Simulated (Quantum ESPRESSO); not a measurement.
The system is FeO (Wuestite).

```
CELL_PARAMETERS angstrom
1.51882 0.87689 2.51958
-1.51882 0.87689 2.51958
0.00000 -1.75378 2.51958
ATOMIC_POSITIONS crystal
Fe 0.00000 0.00000 0.00000
O 0.50000 0.50000 0.50000
```

Base run:

- Program: Quantum ESPRESSO 7.5
- Functional: PBEsol
- Potentials or basis: GBRV 1.5 PBEsol
- Cutoff: 762 eV
- Density cutoff: 6095 eV
- k mesh: 9 × 9 × 9
- Occupations: fermi-dirac, width 0.05 eV
- Spin: no spin polarisation

Its results: band gap on the k mesh none (metal or under the smearing width); pressure -34.5 GPa.

Q: The run is repeated on the same cell with these changes: spin from no spin polarisation to collinear spin, ferromagnetic start. What comes out?

A: Band gap on the k mesh none (metal or under the smearing width); pressure -9.4 GPa; net moment 4.00 μB per cell; site moments Fe +3.46; O +0.32 μB.

Caveats: semilocal functionals often make such compounds metallic where correlation or magnetic order opens a gap, which also shifts bond lengths; the pressure on the cell as given is tens of GPa (some runs); a cell with one magnetic atom can't hold antiferromagnetic order, which such compounds often take (some runs).

Of two timed runs behind this (PBEsol single point; inputs of 2 atoms), the shorter took 18 s of wall time and the longer 33 s, on 2 MPI ranks of AMD EPYC 7R43 (Zen 3). Launch command of the longer: `OMP_NUM_THREADS=1 mpirun -n 2 pw.x -nk 2 -in pw.in > pw.out`. The hosts were shared with other jobs.
